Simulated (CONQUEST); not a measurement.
# SnPd: single point with PBEsol

SnPd:

```
Sn Pd
1.0
     4.00620    0.00000    0.00000
     0.00000    6.00460    0.00000
     0.00000    0.00000    6.50183
Sn Pd
4 4
Cartesian
  1.0016 4.1599 5.8951
  3.0047 1.8447 0.6067
  1.0016 1.1576 3.8576
  3.0047 4.8470 2.6442
  1.0016 3.0550 1.9907
  3.0047 2.9496 4.5111
  1.0016 0.0527 1.2602
  3.0047 5.9519 5.2416
```

The cell is a database's computed one.

```yaml
Program: CONQUEST 1.3
Task: single point
Functional: PBEsol
Potentials_or_basis: PseudoDojo NC PBEsol, DZP, grid cutoff 120 Ha
k_mesh: 7 × 5 × 4
Occupations: fermi-dirac, width 0.05 eV
Spin: no spin polarisation
Solver: diagonalisation
SCF_tolerance: 1e-06
```

```
Pressure               : -1.0 GPa
Largest force          : 0.128 eV/Å
Band gap on the k mesh : none (metal or under the smearing width)
Mulliken charges       : Sn +0.54; Pd -0.54 e
```

Forces in eV/Å, atoms in the order of the input:
```
Sn   0.000  0.020 -0.070
Sn   0.000 -0.020  0.070
Sn   0.000  0.020  0.070
Sn   0.000 -0.020 -0.070
Pd   0.000  0.088  0.093
Pd   0.000 -0.088 -0.093
Pd   0.000  0.088 -0.093
Pd   0.000 -0.088  0.093
```

Stress tensor (GPa, compression positive):
```
-1.32  0.00  0.00
 0.00 -0.52  0.00
 0.00  0.00 -1.10
```

Levels at points of the mesh, in eV from the Fermi level:
| k point | band 61 | band 62 | band 63 | band 64 | band 65 | band 66 | band 67 | band 68 |
| --- | --- | --- | --- | --- | --- | --- | --- | --- |
| (0.00, 0.00, 0.00) | -1.44 | -1.39 | -1.09 | -0.93 | 0.66 | 0.99 | 3.25 | 3.90 |
| (0.00, 0.00, 0.50) | -1.33 | -1.33 | -0.11 | -0.11 | 0.91 | 0.91 | 2.39 | 2.39 |

Run time: 2.4 min on 1 thread of Intel(R) Xeon(R) Platinum 8375C CPU @ 2.90GHz (Ice Lake), with other jobs on the host, peak memory 1.7 GiB.

Caveat: Mulliken charges move with the basis; the basis of atomic orbitals isn't converged, which shifts pressures, moduli and gaps.
